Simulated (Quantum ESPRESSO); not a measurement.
# SnS (Cmcm) in Quantum ESPRESSO: notebook

Aim: see how the results for SnS move with the level of theory and the settings. Levels: PBEsol, LDA. Tasks: band structure, single point, equation of state.

Program: Quantum ESPRESSO 7.5. These are calculated values, not measurements. Logs are shortened: lines on timing, memory, paths and dates and some standing lists are left out, and cuts for length are marked.

## 1. Starting point

It takes space group Cmcm (No. 63, orthorhombic). The conventional cell has a = 4.148 Å, b = 11.480 Å, c = 4.177 Å, α = 90.00°, β = 90.00°, γ = 90.00°. Sn (site symmetry m2m) is surrounded by 5 S at 2.63 to 2.96 Å. Around S (site symmetry m2m) lie 5 Sn at 2.63 to 2.96 Å.

Measurements of this composition are mostly on another form, of space group No. 62.

## 2. Band structure, PBEsol

pw.in

```
&CONTROL
  calculation = 'scf'
  prefix = 'pwscf'
  outdir = './tmp'
  pseudo_dir = './pseudo'
  tprnfor = .true.
  tstress = .true.
  disk_io = 'low'
/
&SYSTEM
  ibrav = 0
  nat = 4
  ntyp = 2
  ecutwfc = 72
  nbnd = 28
  occupations = 'smearing'
  smearing = 'fd'
  degauss = 0.00367493
/
&ELECTRONS
  conv_thr = 8d-10
  electron_maxstep = 120
  mixing_beta = 0.5
/
ATOMIC_SPECIES
Sn   118.7100 Sn.upf
S     32.0600 S.upf
CELL_PARAMETERS angstrom
   2.0740000000   -5.7400000000    0.0000000000
   2.0740000000    5.7400000000    0.0000000000
   0.0000000000    0.0000000000    4.1770000000
ATOMIC_POSITIONS crystal
Sn     0.1200000000    0.8800000000    0.7500000000
Sn     0.8800000000    0.1200000000    0.2500000000
S      0.3490000000    0.6510000000    0.7500000000
S      0.6510000000    0.3490000000    0.2500000000
K_POINTS automatic
7 7 7 0 0 0
```

bands.in

```
&CONTROL
  calculation = 'bands'
  prefix = 'pwscf'
  outdir = './tmp'
  pseudo_dir = './pseudo'
  disk_io = 'low'
  verbosity = 'high'
/
&SYSTEM
  ibrav = 0
  nat = 4
  ntyp = 2
  ecutwfc = 72
  nbnd = 28
  occupations = 'smearing'
  smearing = 'fd'
  degauss = 0.00367493
/
&ELECTRONS
  conv_thr = 1d-08
  electron_maxstep = 120
  mixing_beta = 0.5
  diago_full_acc = .true.
/
ATOMIC_SPECIES
Sn   118.7100 Sn.upf
S     32.0600 S.upf
CELL_PARAMETERS angstrom
   2.0740000000   -5.7400000000    0.0000000000
   2.0740000000    5.7400000000    0.0000000000
   0.0000000000    0.0000000000    4.1770000000
ATOMIC_POSITIONS crystal
Sn     0.1200000000    0.8800000000    0.7500000000
Sn     0.8800000000    0.1200000000    0.2500000000
S      0.3490000000    0.6510000000    0.7500000000
S      0.6510000000    0.3490000000    0.2500000000
K_POINTS crystal
60
 0.0000000000  0.0000000000  0.0000000000 1
 0.0471064610  0.0471064610  0.0000000000 1
 0.0942129219  0.0942129219  0.0000000000 1
 0.1413193829  0.1413193829  0.0000000000 1
 0.1884258439  0.1884258439  0.0000000000 1
 0.2355323048  0.2355323048  0.0000000000 1
 0.2826387658  0.2826387658  0.0000000000 1
 0.0000000000  0.5000000000  0.0000000000 1
 0.0000000000  0.5000000000  0.1000000000 1
 0.0000000000  0.5000000000  0.2000000000 1
 0.0000000000  0.5000000000  0.3000000000 1
 0.0000000000  0.5000000000  0.4000000000 1
 0.0000000000  0.5000000000  0.5000000000 1
 0.2826387658  0.2826387658  0.5000000000 1
 0.2355323048  0.2355323048  0.5000000000 1
 0.1884258439  0.1884258439  0.5000000000 1
 0.1413193829  0.1413193829  0.5000000000 1
 0.0942129219  0.0942129219  0.5000000000 1
 0.0471064610  0.0471064610  0.5000000000 1
 0.0000000000  0.0000000000  0.5000000000 1
 0.0000000000  0.0000000000  0.4166666667 1
 0.0000000000  0.0000000000  0.3333333333 1
 0.0000000000  0.0000000000  0.2500000000 1
 0.0000000000  0.0000000000  0.1666666667 1
 0.0000000000  0.0000000000  0.0833333333 1
 0.0000000000  0.0000000000  0.0000000000 1
-0.1250000000  0.1250000000  0.0000000000 1
-0.2500000000  0.2500000000  0.0000000000 1
-0.3750000000  0.3750000000  0.0000000000 1
-0.5000000000  0.5000000000  0.0000000000 1
-0.4565277532  0.5434722468  0.0000000000 1
-0.4130555063  0.5869444937  0.0000000000 1
-0.3695832595  0.6304167405  0.0000000000 1
-0.3261110126  0.6738889874  0.0000000000 1
-0.2826387658  0.7173612342  0.0000000000 1
-0.2826387658  0.7173612342  0.0833333333 1
-0.2826387658  0.7173612342  0.1666666667 1
-0.2826387658  0.7173612342  0.2500000000 1
-0.2826387658  0.7173612342  0.3333333333 1
-0.2826387658  0.7173612342  0.4166666667 1
-0.2826387658  0.7173612342  0.5000000000 1
-0.3188656382  0.6811343618  0.5000000000 1
-0.3550925105  0.6449074895  0.5000000000 1
-0.3913193829  0.6086806171  0.5000000000 1
-0.4275462553  0.5724537447  0.5000000000 1
-0.4637731276  0.5362268724  0.5000000000 1
-0.5000000000  0.5000000000  0.5000000000 1
-0.5000000000  0.5000000000  0.4285714286 1
-0.5000000000  0.5000000000  0.3571428571 1
-0.5000000000  0.5000000000  0.2857142857 1
-0.5000000000  0.5000000000  0.2142857143 1
-0.5000000000  0.5000000000  0.1428571429 1
-0.5000000000  0.5000000000  0.0714285714 1
-0.5000000000  0.5000000000  0.0000000000 1
 0.0000000000  0.0000000000  0.5000000000 1
-0.1000000000  0.1000000000  0.5000000000 1
-0.2000000000  0.2000000000  0.5000000000 1
-0.3000000000  0.3000000000  0.5000000000 1
-0.4000000000  0.4000000000  0.5000000000 1
-0.5000000000  0.5000000000  0.5000000000 1
```

Potentials or basis: PseudoDojo 0.4.1 SR PBEsol standard.

On the command line:

```console
$ OMP_NUM_THREADS=1 pw.x -in pw.in > pw.out
$ OMP_NUM_THREADS=1 pw.x -in bands.in > bands.out
```

pw.out:

```text
This program is part of the open-source Quantum ESPRESSO suite
     for quantum simulation of materials; please cite
[... 9 lines left out ...]
     --------------------
     sticks:   dense  smooth     PW     G-vecs:    dense   smooth      PW
     Sum        1955    1955    573                55369    55369    8991

     Using Slab Decomposition

     bravais-lattice index     =            0
     lattice parameter (alat)  =      11.5334  a.u.
     unit-cell volume          =     671.1378 (a.u.)^3
     number of atoms/cell      =            4
     number of atomic types    =            2
     number of electrons       =        40.00
     number of Kohn-Sham states=           28
     kinetic-energy cutoff     =      72.0000  Ry
     charge density cutoff     =     288.0000  Ry
     scf convergence threshold =      8.0E-10
     mixing beta               =       0.5000
     number of iterations used =            8  plain     mixing
     Exchange-correlation= PBESOL
                           (   1   4  10   8   0   0   0)

     celldm(1)=  11.533380  celldm(2)=   0.000000  celldm(3)=   0.000000
     celldm(4)=   0.000000  celldm(5)=   0.000000  celldm(6)=   0.000000

     crystal axes: (cart. coord. in units of alat)
               a(1) = (   0.339822  -0.940490   0.000000 )
               a(2) = (   0.339822   0.940490   0.000000 )
               a(3) = (   0.000000   0.000000   0.684395 )

     reciprocal axes: (cart. coord. in units 2 pi/alat)
               b(1) = (  1.471360 -0.531638  0.000000 )
               b(2) = (  1.471360  0.531638 -0.000000 )
               b(3) = ( -0.000000  0.000000  1.461145 )

     PseudoPot. # 1 for Sn read from file:
     Sn.upf
     Pseudo is Norm-conserving + core correction, Zval = 14.0
     Generated using ONCVPSP code by D. R. Hamann
     Using radial grid of 1628 points,  6 beta functions with:
                l(1) =   0
                l(2) =   0
                l(3) =   1
                l(4) =   1
                l(5) =   2
                l(6) =   2

     PseudoPot. # 2 for S  read from file:
     S.upf
     Pseudo is Norm-conserving + core correction, Zval =  6.0
     Generated using ONCVPSP code by D. R. Hamann
     Using radial grid of 1146 points,  6 beta functions with:
                l(1) =   0
                l(2) =   0
                l(3) =   1
                l(4) =   1
                l(5) =   2
                l(6) =   2

     atomic species   valence    mass     pseudopotential
     Sn               14.00   118.71000     Sn( 1.00)
     S                 6.00    32.06000     S ( 1.00)

      8 Sym. Ops., with inversion, found ( 4 have fractional translation)

   Cartesian axes

     site n.     atom                  positions (alat units)
         1        Sn     tau(   1) = (   0.3398216   0.7147723   0.5132961  )
         2        Sn     tau(   2) = (   0.3398216  -0.7147723   0.1710987  )
         3        S      tau(   3) = (   0.3398216   0.2840280   0.5132961  )
         4        S      tau(   4) = (   0.3398216  -0.2840280   0.1710987  )

     number of k points=    64  Fermi-Dirac smearing, width (Ry)=  0.0037
                       cart. coord. in units 2pi/alat
        k(    1) = (   0.0000000   0.0000000   0.0000000), wk =   0.0058309
        k(    2) = (   0.0000000   0.0000000   0.2087350), wk =   0.0116618
        k(    3) = (   0.0000000   0.0000000   0.4174700), wk =   0.0116618
        k(    4) = (   0.0000000   0.0000000   0.6262049), wk =   0.0116618
        k(    5) = (   0.2101943   0.0759483   0.0000000), wk =   0.0233236
        k(    6) = (   0.2101943   0.0759483   0.2087350), wk =   0.0466472
[... 56 lines left out ...]
        k(   63) = (  -0.0000000  -0.4556896   0.4174700), wk =   0.0233236
        k(   64) = (  -0.0000000  -0.4556896   0.6262049), wk =   0.0233236

     Dense  grid:    55369 G-vectors     FFT dimensions: (  64,  64,  48)

     Initial potential from superposition of free atoms

     starting charge      39.9971, renormalised to      40.0000
[... 55 lines left out ...]
     5.0002   5.8210   6.4268   7.2080  11.1437  11.2092  11.8809  12.2094
    12.4581  12.7328  13.6604  14.8534

          k = 0.0000 0.0000 0.4175 (  6963 PWs)   bands (ev):

   -13.3274 -13.3255 -13.3142 -13.3138 -13.3112 -13.2878 -13.2817 -13.2728
   -13.2687 -13.2485  -5.0969  -3.9244   1.0275   1.7550   3.4064   5.0798
     5.3865   6.0856   6.9397   6.9968  10.1269  10.2526  10.3899  11.3208
    12.7313  13.1022  14.1272  15.9176

          k = 0.0000 0.0000 0.6262 (  6958 PWs)   bands (ev):

   -13.3255 -13.3253 -13.3173 -13.3162 -13.2995 -13.2882 -13.2749 -13.2699
   -13.2684 -13.2613  -4.6539  -4.2115   0.8379   1.1489   3.9837   4.6997
     5.8944   6.2096   7.3072   7.4530   9.2463   9.2539   9.7471  10.1772
    13.0286  13.0899  16.1618  17.1028

          k = 0.2102 0.0759 0.0000 (  6939 PWs)   bands (ev):

   -13.3317 -13.3293 -13.3205 -13.3090 -13.3026 -13.2985 -13.2819 -13.2786
   -13.2698 -13.2357  -5.3961  -3.8260   1.4701   2.2488   3.2761   4.5910
     5.1026   6.2554   6.3060   7.3240  10.4209  11.6039  11.9379  12.3751
    12.4934  12.9241  13.9535  14.4630

          k = 0.2102 0.0759 0.2087 (  6917 PWs)   bands (ev):

   -13.3278 -13.3270 -13.3211 -13.3123 -13.3062 -13.2937 -13.2809 -13.2779
   -13.2694 -13.2392  -5.2893  -3.8357   1.3542   2.1009   3.3515   4.1844
     5.5504   5.8017   6.9278   7.2617  10.1534  10.6600  11.6152  12.1044
    12.7236  13.2859  13.8651  15.1064

          k = 0.2102 0.0759 0.4175 (  6933 PWs)   bands (ev):

   -13.3251 -13.3233 -13.3185 -13.3135 -13.3114 -13.2862 -13.2801 -13.2754
   -13.2688 -13.2479  -4.9901  -3.9167   1.0564   1.6912   3.6193   4.1896
     5.4044   5.9738   6.9198   7.2413   9.4898   9.9233  11.3887  11.7955
    12.4625  13.1896  14.7492  15.8583
[... 367 lines left out ...]
   -13.3272 -13.3244 -13.3161 -13.3134 -13.3025 -13.2967 -13.2782 -13.2714
   -13.2600 -13.2542  -4.4535  -4.1834   0.2741   0.7558   4.4490   5.1965
     6.1041   6.3712   7.1884   7.2172   8.9127   9.0445  11.0154  11.2389
    12.0939  12.1493  14.2094  14.6706

          k =-0.0000-0.4557 0.0000 (  6910 PWs)   bands (ev):

   -13.3383 -13.3258 -13.3119 -13.3095 -13.2972 -13.2971 -13.2901 -13.2831
   -13.2587 -13.2468  -5.2667  -4.1838   0.6752   3.2667   4.4956   4.7775
     5.6758   5.7016   6.1979   7.3233   8.6964  11.2445  11.6591  12.4055
    12.4492  13.0833  14.2530  14.9514

          k =-0.0000-0.4557 0.2087 (  6937 PWs)   bands (ev):

   -13.3366 -13.3221 -13.3132 -13.3127 -13.2995 -13.2964 -13.2882 -13.2787
   -13.2600 -13.2481  -5.1679  -4.1524   0.5048   2.6328   4.6463   4.8510
     5.5709   6.2688   6.5279   7.2991   8.9267  10.0531  11.7474  12.0521
    12.6460  13.1815  13.8953  14.8317

          k =-0.0000-0.4557 0.4175 (  6927 PWs)   bands (ev):

   -13.3327 -13.3205 -13.3142 -13.3122 -13.3052 -13.2960 -13.2833 -13.2700
   -13.2639 -13.2512  -4.8952  -4.1187   0.1949   1.5433   5.0734   5.1645
     5.8370   6.3776   6.9555   7.7658   8.6706   9.5085  10.6616  11.6744
    11.7784  12.7612  14.4486  15.0742

          k =-0.0000-0.4557 0.6262 (  6892 PWs)   bands (ev):

   -13.3289 -13.3252 -13.3141 -13.3109 -13.3037 -13.2981 -13.2768 -13.2699
   -13.2615 -13.2553  -4.5308  -4.2274   0.1579   0.6330   5.6794   5.7324
     6.1287   6.2186   6.7522   7.2603   9.1573  10.0573  10.2322  10.6941
    10.8860  11.6222  15.5614  15.7042

     the Fermi energy is     8.2435 ev

!    total energy              =    -358.71915505 Ry
     estimated scf accuracy    <          1.9E-10 Ry
     smearing contrib. (-TS)   =      -0.00000069 Ry
     internal energy E=F+TS    =    -358.71915436 Ry

     The total energy is F=E-TS. E is the sum of the following terms:
     one-electron contribution =    -114.77190829 Ry
     hartree contribution      =      80.61542669 Ry
     xc contribution           =     -99.68904406 Ry
     ewald contribution        =    -224.87362870 Ry

     convergence has been achieved in  10 iterations

     Forces acting on atoms (cartesian axes, Ry/au):

     atom    1 type  1   force =    -0.00000000   -0.01790685    0.00000000
     atom    2 type  1   force =     0.00000000    0.01790685    0.00000000
     atom    3 type  2   force =    -0.00000000    0.00232336    0.00000000
     atom    4 type  2   force =     0.00000000   -0.00232336    0.00000000

     Total force =     0.025536     Total SCF correction =     0.000081

     Computing stress (Cartesian axis) and pressure

          total   stress  (Ry/bohr**3)                   (kbar)     P=      -41.87
  -0.00032106  -0.00000000   0.00000000          -47.23       -0.00        0.00
  -0.00000000  -0.00020889   0.00000000           -0.00      -30.73        0.00
   0.00000000   0.00000000  -0.00032401            0.00        0.00      -47.66

=------------------------------------------------------------------------------=
   JOB DONE.
=------------------------------------------------------------------------------=
```

It took 4.6 min on 1 thread of Intel Xeon 6975P-C (Granite Rapids), shared host; peak memory 0.29 GiB.

Results:

| Item | Value |
| --- | --- |
| Free energy | -4880.6227 eV |
| Pressure | -4.2 GPa |
| Largest force | 0.460 eV/Å |
| Band gap on the k mesh | 0.78 eV, indirect (least direct gap 0.90 eV) |
| Band gap along the path | 0.58 eV, indirect (least direct gap 0.77 eV) |

Forces in eV/Å, atoms in the order of the input:
```
Sn   0.000 -0.460  0.000
Sn   0.000  0.460  0.000
S    0.000  0.060  0.000
S    0.000 -0.060  0.000
```

Levels at the corners of the path, in eV from the valence-band top:
| point | band 17 | band 18 | band 19 | band 20 | band 21 | band 22 | band 23 | band 24 |
| --- | --- | --- | --- | --- | --- | --- | --- | --- |
| Γ | -3.00 | -2.15 | -1.66 | -0.51 | 3.77 | 3.89 | 4.04 | 4.38 |
| X | -1.76 | -1.73 | -1.27 | 0.00 | 1.23 | 1.25 | 1.94 | 2.41 |
| S | -1.92 | -1.73 | -0.77 | -0.17 | 1.42 | 1.46 | 1.49 | 2.81 |
| R | -3.67 | -3.67 | -1.68 | -1.68 | 2.57 | 2.57 | 4.46 | 4.46 |
| A | -3.06 | -3.06 | -1.77 | -1.77 | 2.46 | 2.46 | 4.67 | 4.67 |
| Z | -1.76 | -1.76 | -0.37 | -0.37 | 1.21 | 1.21 | 1.99 | 1.99 |
| Γ | -3.00 | -2.15 | -1.66 | -0.51 | 3.77 | 3.89 | 4.04 | 4.38 |
| Y | -2.19 | -1.93 | -1.64 | -0.57 | 0.58 | 3.36 | 3.91 | 4.36 |
| X1 | -1.76 | -1.73 | -1.27 | 0.00 | 1.23 | 1.25 | 1.94 | 2.41 |
| A1 | -3.06 | -3.06 | -1.77 | -1.77 | 2.46 | 2.46 | 4.67 | 4.67 |
| T | -1.70 | -1.70 | -1.04 | -1.04 | 1.85 | 1.85 | 2.54 | 2.54 |
| Y | -2.19 | -1.93 | -1.64 | -0.57 | 0.58 | 3.36 | 3.91 | 4.36 |
| Z | -1.76 | -1.76 | -0.37 | -0.37 | 1.21 | 1.21 | 1.99 | 1.99 |
| T | -1.70 | -1.70 | -1.04 | -1.04 | 1.85 | 1.85 | 2.54 | 2.54 |

Caveat: spin-orbit coupling is left out, which moves the levels of the heavy elements; the mesh misses the band edges, which the band path finds closer together; the cell was measured hot, at 905 K.

## 3. Single point, LDA, 23.37 Å³/atom

pw.in: that of step 2 with these lines changed.

```diff
@@ -7,3 +7,3 @@
   tstress = .true.
-  disk_io = 'low'
+  disk_io = 'nowf'
 /
@@ -28,5 +28,5 @@
 CELL_PARAMETERS angstrom
-   2.0740000000   -5.7400000000    0.0000000000
-   2.0740000000    5.7400000000    0.0000000000
-   0.0000000000    0.0000000000    4.1770000000
+   2.0316615895   -5.6228242640    0.0000000000
+   2.0316615895    5.6228242640    0.0000000000
+   0.0000000000    0.0000000000    4.0917311761
 ATOMIC_POSITIONS crystal
@@ -37,2 +37,2 @@
 K_POINTS automatic
-7 7 7 0 0 0
+5 5 5 0 0 0
```

Potentials or basis: PseudoDojo 0.4.1 SR LDA standard.

On the command line:

```console
$ OMP_NUM_THREADS=1 pw.x -in pw.in > pw.out
```

Run time: 75 s. Hardware: 1 thread of Arm Neoverse V2, shared host; peak memory 0.16 GiB.

It converged, with:

* Free energy: -4880.1376 eV
* Pressure: -2.6 GPa
* Largest force: 0.208 eV/Å
* Band gap on the k mesh: 0.80 eV, indirect (least direct gap 1.18 eV)

Caveat: spin-orbit coupling is left out, which moves the levels of the heavy elements; an odd mesh through Γ misses points on the zone boundary, where band edges often lie; the cell was measured hot, at 905 K.

## 4. Single point, LDA, 23.87 Å³/atom

pw.in: that of step 3 with these lines changed.

```diff
@@ -28,5 +28,5 @@
 CELL_PARAMETERS angstrom
-   2.0316615895   -5.6228242640    0.0000000000
-   2.0316615895    5.6228242640    0.0000000000
-   0.0000000000    0.0000000000    4.0917311761
+   2.0459695369   -5.6624229227    0.0000000000
+   2.0459695369    5.6624229227    0.0000000000
+   0.0000000000    0.0000000000    4.1205471338
 ATOMIC_POSITIONS crystal
```

On the command line:

```console
$ OMP_NUM_THREADS=1 pw.x -in pw.in > pw.out
```

It took 76 s on 1 thread of Arm Neoverse V2, shared host; peak memory 0.16 GiB.

It converged, with:

```
Free energy            : -4880.0985 eV
Pressure               : -3.7 GPa
Largest force          : 0.326 eV/Å
Band gap on the k mesh : 0.85 eV, indirect (least direct gap 1.25 eV)
```

Caveat: spin-orbit coupling is left out, which moves the levels of the heavy elements; an odd mesh through Γ misses points on the zone boundary, where band edges often lie; the cell was measured hot, at 905 K.

(Continued in part 2 of 2.)
